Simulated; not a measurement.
CsPbBr3 with Al replacing Pb: Gradients around a point defect

Defect: Al replacing Pb, cell charge +1, 20 atoms; a supercell of CsPbBr3 (cubic perovskite type, Pm-3m) built from an entry of the Crystallography Open Database (COD), with the ions relaxed around the defect (PBE).

```cif
data_Cs4AlPb3Br12
_symmetry_space_group_name_H-M 'Im-3m'
_symmetry_Int_Tables_number 229
_cell_length_a 11.7400
_cell_length_b 11.7400
_cell_length_c 11.7400
_cell_angle_alpha 90.000
_cell_angle_beta 90.000
_cell_angle_gamma 90.000
loop_
_atom_site_label
_atom_site_type_symbol
_atom_site_symmetry_multiplicity
_atom_site_Wyckoff_symbol
_atom_site_fract_x
_atom_site_fract_y
_atom_site_fract_z
Cs Cs 8 c 0.2500 0.2500 0.2500
Al Al 2 a 0.5000 0.5000 0.5000
Pb Pb 6 b 0.5000 0.5000 0.0000
Br9 Br 12 e 0.2795 0.5000 0.5000
Br10 Br 12 d 0.7500 0.0000 0.5000
```

One atom of each set is listed; the run and its k-mesh use a cell of 20 atoms with edges of 10.17, 10.17, 10.17 Å.

Method: Kohn–Sham DFT, PBE, plane waves and PAW, scalar-relativistic, 420 eV cutoff, Γ-centred 2×2×2 k-points, Fermi–Dirac smearing 0.01 eV, cell charge +1.

C_Q = eQV_zz/h, which is 24.18 MHz for Q = 1 b and V_zz = 10²¹ V/m²; η = (V_xx − V_yy)/V_zz.

Moments used: Q(27Al) = 146.6 mb; Q(79Br) = 308.7 mb; Q(133Cs) = -3.430 mb. A dash for C_Q marks nuclei without such a moment.

The last gradient column comes from a run on the pure host: its own cell of 5 atoms at the same lattice, PBE, 6×6×6 k-points, ions relaxed with PBE. Small differences can come from the two k-meshes.

(1) List the sites by distance from the defect with their parameters.

## Answers

(1) The run is not spin-polarised.

```tsv
site	atoms alike	distance (Å)	V_zz (10²¹ V/m²)	η	C_Q (MHz)	V_zz (η) in the pure host
Al	1	0.00	0.00	–	0	Pb 0.00
Br9	6	2.59	34.6	0.00	258	20.4 (0.00)
Cs	4	5.08	-1.31	0.00	0.109	0.00
Pb	3	5.87	31.6	0.00	–	0.00
Br10	6	6.56	20.9	0.00	156	20.4 (0.00)
```

Against the pure host, among the host's own atoms, the gradient tensor moves most on Pb at 5.87 Å, by 31.6 along its most changed direction (V_zz from 0.00 to 31.6); on Br10, the farthest listed (6.56 Å), it moves by 0.54.

The impurity has 6 Br at 2.59 Å.

The defect repeats with the cell of 20 atoms, so it feels its images. Cs, Pb and Br10 lie about as near to a second image as to the first, so V_zz and η there (zeros too) aren't those beside a lone defect. The relaxation keeps the site symmetry m-3m of the start, so the impurity can't leave its site; a start off the site could end lower. This high-symmetry form of CsPbBr3 is unstable when cold, to tilts of the octahedra. The symmetry of the cell holds that distortion back, wholly or in part, and it would change the field gradients, the more the larger the distortion. A uniform background compensates the cell's charge. Spin–orbit coupling is left out, which by the program's warning shifts gradients at and beside Pb by some per cent, and by up to a factor of two.

Run times: of two timed runs behind this (inputs of 5 to 20 atoms), the shorter needed 24 s of wall time and the longer 77 s, on one thread of Arm Neoverse N1 or Arm Neoverse V1. Launch command of the longer: `dft run input.yaml --threads 1 --pin off --max-ram 2560MiB --backend cpu --events-out ev --progress --plain --runs-dir out`. The machines were shared with other jobs. The program was a development build.
